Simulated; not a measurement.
Crystal: YSi2.

```xyz
3
Lattice="3.8500 0.0000 0.0000 -1.9250 3.3342 0.0000 0.0000 0.0000 4.1400" Properties=species:S:1:pos:R:3 pbc="T T T"
Y     0.0000    0.0000    0.0000
Si    1.9250    1.1114    2.0700
Si    0.0000    2.2228    2.0700
```

- Program: an electronic-structure code
- Task: single point
- Functional: PBE
- Potentials or basis: built-in PAW
- Cutoff: 420 eV (not typed: the program's choice for these potentials)
- k mesh: 8 × 8 × 7
- Occupations: fermi-dirac, width 0.05 eV
- Spin: no spin polarisation

On this cell: pressure 10.7 GPa; largest force under 0.003 eV/Å; band gap on the k mesh none (metal or under the smearing width).

The same run follows on a disturbed copy (atoms moved at random, drawn with an rms of 0.05 Å):

```
CELL_PARAMETERS angstrom
3.85000 0.00000 0.00000
-1.92500 3.33420 0.00000
0.00000 0.00000 4.14000
ATOMIC_POSITIONS crystal
Y 0.99892 0.00083 0.00705
Si 0.66797 0.32804 0.49821
Si 0.33790 0.65846 0.49908
```

Problem. What does the disturbed cell give?

Solution. The energy (extrapolated to zero smearing) moves by +4.4 meV/atom; pressure 10.8 GPa; largest force 0.473 eV/Å; band gap on the k mesh none (metal or under the smearing width).

Forces in eV/Å, atoms in the order of the input:
```
Y    0.132 -0.113 -0.346
Si   0.245 -0.112  0.171
Si  -0.377  0.224  0.176
```

Stress tensor (GPa, compression positive):
```
16.39 -0.89 -0.08
-0.89 15.45  0.07
-0.08  0.07  0.55
```

Timing: of two timed runs behind this (PBE single point; inputs of 3 atoms), the shorter needed 1.4 s of wall time and the longer 11 s, on 2 threads of Arm Neoverse V2. Launch command: `dft run input.yaml --threads 2 --pin off --max-ram 5120MiB --backend cpu --events-out ev --progress --plain --runs-dir out`. The hosts were shared, and the program was a development build.
